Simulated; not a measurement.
Runs of the program on InRh. The structure is cubic, space group Pm-3m (No. 221). The conventional cell has a = 3.196 Å, b = 3.196 Å, c = 3.196 Å, α = 90.00°, β = 90.00°, γ = 90.00°. Around In (site symmetry m-3m) lie 8 Rh at 2.77 Å. Rh (site symmetry m-3m) has 8 In at 2.77 Å as nearest neighbours.

```tsv
task	level	cell	cutoff (eV)	gap on the mesh (eV)	pressure (GPa)	relaxed volume (Å³/atom)
single point	r2SCAN0	as given	500	none	(a)	-
single point	r2SCAN50	as given	500	none	-5.5	-
single point	HF	as given	420	none	6.7	-
relaxation of cell and atoms	HSEsol	relaxed	420	none	0.0	15.98
single point	r2SCANh	as given	500	none	(b)	-
relaxation of cell and atoms	HF	relaxed	420	none	0.0	16.97
```

Alike in all rows: potentials or basis built-in PAW; no spin polarisation; k mesh 4 × 4 × 4; smearing fermi-dirac 0.05 eV; the mesh is coarse, so values aren't converged.

Question: Estimate the missing entries.

Answer: (a) -1.9; (b) 0.5.

Caveats: all runs use coarse meshes; the PAW data sets come from PBE, with cores solved anew for the run's functional, which leaves a small shift of forces and pressure; the thresholds are loose for stress (some runs); the plane-wave basis is chosen anew once the cell has moved, so the energies of steps on either side of that aren't comparable (some runs).

A k mesh can miss the band edges, and the runs leave out spin-orbit coupling on In, Rh.

A gap of «none» marks a metal or a gap under the smearing width.

Wall time of the runs with 2 atoms in the input: r2SCAN0 single point, 14 s; r2SCANh single point, 20 s; HF single point, 24 s; r2SCAN50 single point, 27 s; HSEsol cell relaxation, 41 s; HF cell relaxation, 59 s. They ran on one NVIDIA H100 GPU, with 2 threads of AMD EPYC 7R13 (Zen 3). This isn't a like-for-like benchmark. The hosts were shared, so the times are rough. The program was a development build.
